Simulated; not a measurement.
Crystal: Cu.

```
Cu
1.0
     0.00000    1.80750    1.80750
     1.80750    0.00000    1.80750
     1.80750    1.80750    0.00000
Cu
1
Cartesian
  0.0000 0.0000 0.0000
```

Base run:

* Program: an electronic-structure code
* Functional: PBE
* Potentials or basis: all-electron LAPW, scalar-relativistic
* Cutoff: 295 eV (chosen from the basis error)
* Basis error allowed: 0.001 eV/atom
* k mesh: 13 × 13 × 13
* Occupations: fermi-dirac, width 0.05 eV
* Spin: no spin polarisation

Its results: pressure 1.6 GPa.

Problem. After a change of settings the same cell gave: pressure -6.6 GPa. Which change was it?
A. functional from PBE to PBEsol
B. functional from PBE to LDA
C. functional from PBE to r2SCAN

Solution. A.

PBEsol binds more tightly than PBE, so the same cell stands under less pressure.

Timing: 4 timed runs behind this needed 4.5 to 5.9 s of wall time each, on one thread of Intel Xeon 6975P-C (Granite Rapids). The hosts were shared, and the program was a development build.
